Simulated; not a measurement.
The system is TiTeSe.

```
CELL_PARAMETERS angstrom
3.68513 0.00000 0.00000
-1.84256 3.19141 0.00000
0.00000 0.00000 6.63475
ATOMIC_POSITIONS crystal
Te 0.66667 0.33333 0.25167
Se 0.33333 0.66667 0.76962
Ti 0.00000 0.00000 0.97872
```

The cell comes from a database or a generator and needn't be the stable form of this composition.

Base run:

```yaml
Program: an electronic-structure code
Functional: PBEsol
Potentials_or_basis: built-in PAW
Cutoff: 420 eV
Density_cutoff: 1680 eV
k_mesh: 8 × 8 × 4
Occupations: fermi-dirac, width 0.05 eV
Spin: no spin polarisation
```

Its results: band gap on the k mesh none (metal or under the smearing width); pressure -2.7 GPa; largest force 0.103 eV/Å.

Problem. The run is repeated on the same cell with these changes: hubbard terms from none to Ti d U = 2 eV; hubbard projectors from none to ortho-atomic (the default). What comes out?

Solution. Band gap on the k mesh none (metal or under the smearing width); pressure -1.3 GPa; largest force 0.064 eV/Å.

Caveats: this functional lacks dispersion, which binds the layers, so the pressure and a relaxed spacing across them are unreliable; the PAW data sets come from PBE, with cores solved anew for the run's functional, which leaves a small shift of forces and pressure; U without spin polarisation on a metal has little footing (some runs).

Not every run made on this cell is shown here.

Wall times with 3 atoms in the input: PBEsol+U band structure, 15 s; PBEsol band structure, 17 s. They ran on 2 threads of Arm Neoverse V1. Launch command: `dft run input.yaml --threads 2 --pin off --max-ram 5632MiB --backend cpu --events-out ev --progress --plain --runs-dir out`. Each time covers all that its run computed. The hosts were shared, and the program was a development build.
